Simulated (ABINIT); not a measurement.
# BiTe3 (R3m) in ABINIT: a series of runs

The runs below take BiTe3 through band structure, with PBEsol, LDA.

Program: ABINIT 10.8.3 (patched build). These are calculated values, not measurements. Logs are shortened: lines on timing, memory, paths and dates and some standing lists are left out, and cuts for length are marked. The log counts tension as positive stress, the text compression.

## (1) Starting point

Symmetry: R3m, No. 160, trigonal system. The conventional cell has a = 4.317 Å, b = 4.317 Å, c = 24.875 Å, α = 90.00°, β = 90.00°, γ = 120.00°. Bi (site symmetry 3m) has 6 Te at 3.18 to 3.22 Å as nearest neighbours. Te (site symmetry 3m) is surrounded by 3 Bi at 3.18 Å and 3 Te at 3.27 Å. Te (site symmetry 3m) has 3 Bi at 3.22 Å and 3 Te at 3.30 Å as nearest neighbours. Te (site symmetry 3m) has 6 Te at 3.27 to 3.30 Å as nearest neighbours.

The cell comes from a database or a generator and needn't be the stable form of this composition.

## (2) Band structure, PBEsol

run.abi reads:

```
# Datasets: ground state, then fixed potential
ndtset 2

# Pseudopotentials
pp_dirpath "./"
pseudos "Bi.GGA_PBE-JTH.xml, Te.GGA_PBE-JTH.xml"

# Structure
acell 3*1.0
rprim
     4.0787833356     2.3548866567    15.6687178774
    -4.0787833356     2.3548866567    15.6687178774
     0.0000000000    -4.7097733135    15.6687178774
ntypat 2
znucl 83 52
natom 4
typat 1 2 2 2
xcart
     0.0000000000     0.0000000000    15.1096937062
     0.0000000000     0.0000000000     4.8460667032
     0.0000000000     0.0000000000     0.5652252012
     0.0000000000     0.0000000000    19.3156875810 Angstrom

# Plane-wave basis
ecut 22.0
pawecutdg 44.0
pawxcdev 0

# Exchange and correlation
ixc -116133

# Bands and occupations
occopt 3
tsmear 0.00183747

# SCF cycle
nstep 100

# Output
iomode 3
prtwf 0
prteig 0
prtebands 0
prtden1 1
prtvha1 1
prtvclmb1 1
prtpot1 1

# Dataset 1
kptopt1 1
ngkpt1 7 7 7
nshiftk1 1
shiftk1 0.0 0.0 0.0
nband1 21
tolvrs1 1.0e-9

# Dataset 2: bands along G-L-B1
iscf2 -2
getden2 1
nband2 27
nbdbuf2 4
tolwfr2 1.0e-11
kptopt2 -2
ndivsm2 5
prteig2 1
prtvol2 -3
kptbounds2
     0.0000000000     0.0000000000     0.0000000000
     0.5000000000     0.0000000000     0.0000000000
     0.5000000000     0.1817251710    -0.1817251710
```

Potentials or basis: JTH PAW PBE v2.0.

Command:

```sh
$ mpirun --bind-to none -np 4 abinit run.abi > log 2>&1
```

run.abo:

```text
.Version 10.8.3 of ABINIT
 DATASET    1 : space group R3 m (#160); Bravais hR (rhombohedral)
================================================================================
 Values of the parameters that define the memory need for DATASET  1.
     intxc =       0    ionmov =       0      iscf =      17    lmnmax =      18
     lnmax =       6     mgfft =      72  mpssoang =       3    mqgrid =    3001
     natom =       4  nloc_mem =       2    nspden =       1   nspinor =       1
    nsppol =       1      nsym =       6    n1xccc =       1    ntypat =       2
    occopt =       3   xclevel =       2
       mpw =        4477          nfft =      373248          nkpt =          44
Pmy_natom=         1
 PAW method is used; the additional fine FFT grid is defined by:
   mgfftf=       100    nfftf =   1000000
================================================================================
================================================================================

 DATASET    2 : space group R3 m (#160); Bravais hR (rhombohedral)
================================================================================
 Values of the parameters that define the memory need for DATASET  2.
     intxc =       0    ionmov =       0      iscf =      -2    lmnmax =      18
     lnmax =       6     mgfft =      72  mpssoang =       3    mqgrid =    3001
     natom =       4  nloc_mem =       2    nspden =       1   nspinor =       1
    nsppol =       1      nsym =       6    n1xccc =       1    ntypat =       2
    occopt =       3   xclevel =       2
       mpw =        4479          nfft =      373248          nkpt =          14
Pmy_natom=         1
 PAW method is used; the additional fine FFT grid is defined by:
   mgfftf=       100    nfftf =   1000000
================================================================================
================================================================================

--------------------------------------------------------------------------------
------------- Echo of variables that govern the present computation ------------
--------------------------------------------------------------------------------
 -outvars: echo values of preprocessed input variables --------
            acell      1.0000000000E+00  1.0000000000E+00  1.0000000000E+00 Bohr
              amu      2.08980370E+02  1.27600000E+02
             ecut      2.20000000E+01 Hartree
           getden1          0
           getden2          1
             iscf1         17
             iscf2         -2
              ixc     -116133
           jdtset        1    2
           kptopt1          1
           kptopt2         -2
         kptrlatt        7    0    0      0    7    0      0    0    7
          kptrlen1     5.71029667E+01
          kptrlen2     3.00000000E+01
            natom           4
            nband1         21
            nband2         27
           nbdbuf1          0
           nbdbuf2          4
           ndtset           2
           ndivsm1          0
           ndivsm2          5
            ngfft          72      72      72
          ngfftdg         100     100     100
             nkpt1         44
             nkpt2         14
            nstep         100
             nsym           6
           ntypat           2
           occopt           3
        pawecutdg      4.40000000E+01 Hartree
         pawxcdev           0
        prtebands           0
           prteig1          0
           prteig2          1
           prtpot1          1
           prtpot2          0
         prtvclmb1          1
         prtvclmb2          0
           prtvha1          1
           prtvha2          0
           prtvol1          0
           prtvol2         -3
            prtwf           0
            rprim      4.0787833356E+00  2.3548866567E+00  1.5668717877E+01
                      -4.0787833356E+00  2.3548866567E+00  1.5668717877E+01
                       0.0000000000E+00 -4.7097733135E+00  1.5668717877E+01
           shiftk1     0.00000000E+00  0.00000000E+00  0.00000000E+00
           shiftk2     5.00000000E-01  5.00000000E-01  5.00000000E-01
          spgroup         160
           tolvrs1     1.00000000E-09
           tolvrs2     0.00000000E+00
           tolwfr1     0.00000000E+00
           tolwfr2     1.00000000E-11
           tsmear      1.83747000E-03 Hartree
            typat      1  2  2  2
           useylm           1
           xangst     -1.1780130054E-17  2.0791155055E-16  1.5109693706E+01
                      -2.6359660660E-17  2.1834956936E-11  4.8460667032E+00
                      -3.4120806087E-18  3.0941973868E-11  5.6522520120E-01
                       2.5945343031E-17 -8.9473461006E-12  1.9315687581E+01
[... 257 lines left out ...]
         ecut(hartree)=     22.000   => boxcut(ratio)=   2.08526

 Fine grid specifications (used for densities):

 getcut: wavevector=  0.0000  0.0000  0.0000  ngfft= 100 100 100
         ecut(hartree)=     44.000   => boxcut(ratio)=   2.04699
--------------------------------------------------------------------------------

================================================================================
 Non-SCF case, kpt    1 (  0.00000  0.00000  0.00000), residuals and eigenvalues=
  5.89E-12  5.55E-12  7.10E-12  4.64E-12  9.13E-12  2.15E-12  9.65E-12  4.32E-12
  2.78E-12  4.82E-12  1.23E-12  5.63E-12  9.66E-13  6.24E-12  5.47E-12  9.34E-12
  5.12E-12  9.04E-12  5.97E-12  3.49E-12  9.67E-12  6.06E-12  4.22E-12  7.30E-12
  6.26E-09  4.61E-05  4.18E-09
 -9.8064E-01 -9.8059E-01 -9.8059E-01 -9.8028E-01 -9.8028E-01 -6.2978E-01
 -5.6360E-01 -5.5815E-01 -4.4208E-01 -2.6465E-01 -2.1406E-01 -2.1406E-01
 -1.7523E-01 -1.7523E-01 -1.7325E-01 -1.5521E-01 -1.5309E-01 -1.5309E-01
 -8.1636E-02 -8.1636E-02 -4.2140E-02 -5.7642E-03  7.1534E-02  9.2551E-02
  9.2551E-02  1.1038E-01  1.1604E-01
 Non-SCF case, kpt    2 (  0.06250  0.00000  0.00000), residuals and eigenvalues=
[... 115 lines left out ...]
 -5.4503E-01 -5.3670E-01 -5.2904E-01 -3.2061E-01 -3.1091E-01 -2.8769E-01
 -2.8224E-01 -2.2234E-01 -2.1891E-01 -1.6889E-01 -1.5848E-01 -1.0566E-01
 -6.2680E-02 -1.8642E-02 -1.4280E-02  8.2670E-02  8.5916E-02  1.0450E-01
  1.2554E-01  1.4590E-01  1.8211E-01
 Non-SCF case, kpt   14 (  0.50000  0.18173 -0.18173), residuals and eigenvalues=
  8.76E-12  5.39E-12  4.19E-12  7.98E-12  3.82E-12  5.30E-12  9.12E-12  7.62E-12
  5.00E-12  6.96E-12  8.17E-12  5.01E-12  5.33E-12  9.00E-12  3.31E-12  3.21E-12
  7.04E-12  9.52E-12  4.35E-12  6.05E-12  9.69E-12  7.08E-12  2.86E-12  7.54E-12
  1.37E-10  1.67E-09  3.89E-07
 -9.8076E-01 -9.8070E-01 -9.8030E-01 -9.8015E-01 -9.8008E-01 -5.4811E-01
 -5.4386E-01 -5.3846E-01 -5.3082E-01 -3.1316E-01 -3.1236E-01 -2.8494E-01
 -2.8062E-01 -2.3775E-01 -2.3309E-01 -1.6199E-01 -1.4747E-01 -9.7270E-02
 -5.3948E-02 -2.6612E-02 -1.9618E-02  7.4757E-02  8.2437E-02  1.1606E-01
  1.3349E-01  1.5013E-01  1.6322E-01

--- !ResultsGS
iteration_state: {dtset: 2, }
comment   : Summary of ground state results
lattice_vectors:
- [  4.0787833,   2.3548867,  15.6687179, ]
- [ -4.0787833,   2.3548867,  15.6687179, ]
- [  0.0000000,  -4.7097733,  15.6687179, ]
lattice_lengths: [  16.36126,   16.36126,   16.36126, ]
lattice_angles: [ 28.872,  28.872,  28.872, ] # degrees, (23, 13, 12)
lattice_volume:   9.0299502E+02
convergence: {deltae:  0.000E+00, res2:  0.000E+00, residm:  9.924E-12, diffor:  0.000E+00, }
etotal    :  -9.71991071E+01
entropy   :   0.00000000E+00
fermie    :  -1.37677315E-01
cartesian_stress_tensor: null
pressure_GPa: null
xred      :
- [  6.0744E-01,   6.0744E-01,   6.0744E-01, Bi]
- [  1.9482E-01,   1.9482E-01,   1.9482E-01, Te]
- [  2.2723E-02,   2.2723E-02,   2.2723E-02, Te]
- [  7.7652E-01,   7.7652E-01,   7.7652E-01, Te]
cartesian_forces: null
force_length_stats: {min: null, max: null, mean: null, }
...

 Integrated electronic density in atomic spheres:
 ------------------------------------------------
 Atom  Sphere_radius  Integrated_density
    1        2.41231         12.10349586
    2        2.31107          3.04172457
    3        2.31107          3.03683289
    4        2.31107          3.00604044

================================================================================

 ----iterations are completed or convergence reached----

 Mean square residual over all n,k,spin=   62.338E-13; max=  99.241E-13
 reduced coordinates (array xred) for    4 atoms
       0.607435000419      0.607435000419      0.607435000406
       0.194820000138      0.194820000138      0.194820000126
       0.022723000020      0.022723000020      0.022723000007
       0.776523000531      0.776523000531      0.776523000518

 cartesian coordinates (angstrom) at end:
    1     -0.00000000000000     0.00000000000000    15.10969370620000
    2     -0.00000000000000     0.00000000002183     4.84606670320000
    3     -0.00000000000000     0.00000000003094     0.56522520120000
    4      0.00000000000000    -0.00000000000895    19.31568758100000
 length scales=  1.000000000000  1.000000000000  1.000000000000 bohr
              =  0.529177210544  0.529177210544  0.529177210544 angstroms
 Eigenvalues (hartree) for nkpt=  14  k points:
 kpt#   1, nband= 27, wtk=  1.00000, kpt=  0.0000  0.0000  0.0000 (reduced coord)
  -0.98064   -0.98059   -0.98059   -0.98028   -0.98028   -0.62978   -0.56360   -0.55815
  -0.44208   -0.26465   -0.21406   -0.21406   -0.17523   -0.17523   -0.17325   -0.15521
  -0.15309   -0.15309   -0.08164   -0.08164   -0.04214   -0.00576    0.07153    0.09255
   0.09255    0.11038    0.11604
 kpt#   2, nband= 27, wtk=  1.00000, kpt=  0.0625  0.0000  0.0000 (reduced coord)
  -0.98063   -0.98060   -0.98057   -0.98029   -0.98028   -0.62852   -0.56383   -0.55625
  -0.44428   -0.26366   -0.21665   -0.21621   -0.19617   -0.19040   -0.18030   -0.14931
  -0.13771   -0.13592   -0.08270   -0.07892   -0.04629   -0.00153    0.06585    0.08805
   0.09331    0.11117    0.11727
 kpt#   3, nband= 27, wtk=  1.00000, kpt=  0.1250  0.0000  0.0000 (reduced coord)
  -0.98065   -0.98058   -0.98054   -0.98031   -0.98025   -0.62477   -0.56351   -0.55173
  -0.45069   -0.26138   -0.22966   -0.22165   -0.22160   -0.20801   -0.19095   -0.14208
  -0.12596   -0.11683   -0.07698   -0.07282   -0.05581    0.00918    0.04738    0.09719
   0.09851    0.10912    0.11888
 kpt#   4, nband= 27, wtk=  1.00000, kpt=  0.1875  0.0000  0.0000 (reduced coord)
  -0.98071   -0.98054   -0.98050   -0.98032   -0.98020   -0.61861   -0.56205   -0.54564
[... 39 lines left out ...]
  -0.98085   -0.98062   -0.98038   -0.98017   -0.97998   -0.55616   -0.55155   -0.53271
  -0.52125   -0.32703   -0.30825   -0.28765   -0.27675   -0.20660   -0.20098   -0.17412
  -0.17000   -0.11753   -0.07227   -0.01649   -0.01452    0.05070    0.07770    0.12604
   0.14011    0.15755    0.19357
 kpt#  13, nband= 27, wtk=  1.00000, kpt=  0.5000  0.1454 -0.1454 (reduced coord)
  -0.98078   -0.98069   -0.98030   -0.98015   -0.98006   -0.55010   -0.54503   -0.53670
  -0.52904   -0.32061   -0.31091   -0.28769   -0.28224   -0.22234   -0.21891   -0.16889
  -0.15848   -0.10566   -0.06268   -0.01864   -0.01428    0.08267    0.08592    0.10450
   0.12554    0.14590    0.18211
 kpt#  14, nband= 27, wtk=  1.00000, kpt=  0.5000  0.1817 -0.1817 (reduced coord)
  -0.98076   -0.98070   -0.98030   -0.98015   -0.98008   -0.54811   -0.54386   -0.53846
  -0.53082   -0.31316   -0.31236   -0.28494   -0.28062   -0.23775   -0.23309   -0.16199
  -0.14747   -0.09727   -0.05395   -0.02661   -0.01962    0.07476    0.08244    0.11606
   0.13349    0.15013    0.16322

== END DATASET(S) ==============================================================
================================================================================

 -outvars: echo values of variables after computation  --------
            acell      1.0000000000E+00  1.0000000000E+00  1.0000000000E+00 Bohr
           etotal1    -9.7199107093E+01
            fcart1     1.5925437489E-19  1.2219288237E-19 -7.3754751681E-04
                      -2.5911324459E-19 -3.7993493872E-19  1.5586163597E-03
                       1.0720040472E-19  1.6984754125E-19 -6.5040404892E-04
                      -7.3415350228E-21  8.7894515103E-20 -1.7066479400E-04
            rprim      4.0787833356E+00  2.3548866567E+00  1.5668717877E+01
                      -4.0787833356E+00  2.3548866567E+00  1.5668717877E+01
                       0.0000000000E+00 -4.7097733135E+00  1.5668717877E+01
           strten1     8.0454623470E-05  8.0454623983E-05  9.7110226340E-05
                       3.1029957031E-14  0.0000000000E+00  0.0000000000E+00
           xangst     -1.1780130054E-17  2.0791155055E-16  1.5109693706E+01
                      -2.6359660660E-17  2.1834956936E-11  4.8460667032E+00
                      -3.4120806087E-18  3.0941973868E-11  5.6522520120E-01
                       2.5945343031E-17 -8.9473461006E-12  1.9315687581E+01
             xred      6.0743500042E-01  6.0743500042E-01  6.0743500041E-01
                       1.9482000014E-01  1.9482000014E-01  1.9482000013E-01
                       2.2723000020E-02  2.2723000020E-02  2.2723000007E-02
                       7.7652300053E-01  7.7652300053E-01  7.7652300052E-01
 Calculation completed.
```

Wall time 3.4 min (4 MPI ranks of Arm Neoverse V1, shared host); peak memory 1.8 GiB.

What came out:

```
Free energy                                           : -2644.9224 eV
Pressure                                              : -2.5 GPa
Largest force                                         : 0.080 eV/Å
Band gap on the k mesh                                : none (metal or under the smearing width)
Valence electrons inside the program's atomic spheres : Bi 12.10; Te 3.04, 3.01
```

Forces on the atoms (eV/Å):
```
Bi   0.000  0.000 -0.038
Te   0.000  0.000  0.080
Te   0.000  0.000 -0.033
Te   0.000  0.000 -0.009
```

Stress tensor (GPa, compression positive):
```
-2.37  0.00  0.00
 0.00 -2.37  0.00
 0.00  0.00 -2.86
```

Levels at the corners of the path, in eV from the Fermi level:
```csv
point,band 14,band 15,band 16,band 17,band 18,band 19,band 20,band 21
Γ,-1.02,-0.97,-0.48,-0.42,-0.42,1.52,1.52,2.60
L,-2.44,-1.98,-0.89,-0.68,0.58,1.80,2.38,2.57
B1,-2.72,-2.60,-0.66,-0.27,1.10,2.28,3.02,3.21
```

Caveat: the PAW data sets were made with another functional, which shifts forces and pressure a little; spin-orbit coupling is left out, which moves the levels of the heavy elements.

## (3) Band structure, LDA

Changes to run.abi since step 2:

```diff
@@ -5,3 +5,3 @@
 pp_dirpath "./"
-pseudos "Bi.GGA_PBE-JTH.xml, Te.GGA_PBE-JTH.xml"
+pseudos "Bi.LDA_PW-JTH.xml, Te.LDA_PW-JTH.xml"
 
@@ -24,8 +24,7 @@
 # Plane-wave basis
-ecut 22.0
-pawecutdg 44.0
-pawxcdev 0
+ecut 30.0
+pawecutdg 52.0
 
 # Exchange and correlation
-ixc -116133
+ixc 7
```

Potentials or basis: JTH PAW LDA v2.0.

Command:

```sh
$ mpirun --bind-to none -np 4 abinit run.abi > log 2>&1
```

Run time: 6.6 min. Hardware: 4 MPI ranks of Arm Neoverse V1, shared host; peak memory 2.1 GiB.

The run converged. Its results:

| Property | Result |
| --- | --- |
| Free energy | -2657.1296 eV |
| Pressure | -3.6 GPa |
| Largest force | 0.117 eV/Å |
| Band gap on the k mesh | none (metal or under the smearing width) |
| Valence electrons inside the program's atomic spheres | Bi 12.12; Te 3.06, 3.03 |

Forces in eV/Å, atoms in the order of the input:
```
Bi   0.000  0.000 -0.046
Te   0.000  0.000  0.117
Te   0.000  0.000 -0.069
Te   0.000  0.000 -0.003
```

Stress tensor (GPa, compression positive):
```
-3.35  0.00  0.00
 0.00 -3.35  0.00
 0.00  0.00 -4.14
```

Levels at the corners of the path, in eV from the Fermi level:
```csv
point,band 14,band 15,band 16,band 17,band 18,band 19,band 20,band 21
Γ,-1.01,-0.98,-0.50,-0.41,-0.41,1.51,1.51,2.58
L,-2.44,-1.96,-0.88,-0.67,0.58,1.79,2.37,2.57
B1,-2.70,-2.58,-0.65,-0.27,1.09,2.26,2.99,3.18
```

Caveat: spin-orbit coupling is left out, which moves the levels of the heavy elements.

## (4) For comparison

An earlier run on the cell as given: functional PBEsol; potentials or basis JTH PAW PBE v2.0; cutoff 599 eV; k mesh 7 × 7 × 7; occupations fermi-dirac, width 0.05 eV; no spin polarisation.

- Pressure: -2.5 GPa
- Largest force: 0.080 eV/Å
- Band gap on the k mesh: none (metal or under the smearing width)
- Valence electrons inside the program's atomic spheres: Bi 12.10; Te 3.04, 3.01

## (5) Overview

```csv
task,level,potentials or basis,cutoff (eV),fine-grid cutoff,gap on the mesh (eV),pressure (GPa),largest force (eV/Å)
band structure,PBEsol,JTH PAW PBE v2.0,599,1197.3 eV,none,-2.5,0.08
band structure,LDA,JTH PAW LDA v2.0,816,1414.99 eV,none,-3.6,0.12
single point,PBEsol,JTH PAW PBE v2.0,599,1197.3 eV,none,-2.5,0.08
```

Alike in all rows: no spin polarisation; cell as given; k mesh 7 × 7 × 7; smearing fermi-dirac 0.05 eV.

Caveats: spin-orbit coupling is left out, which moves the levels of the heavy elements; the PAW data sets were made with another functional, which shifts forces and pressure a little (some runs).

Absolute energies hang on the potentials; compare differences alone.
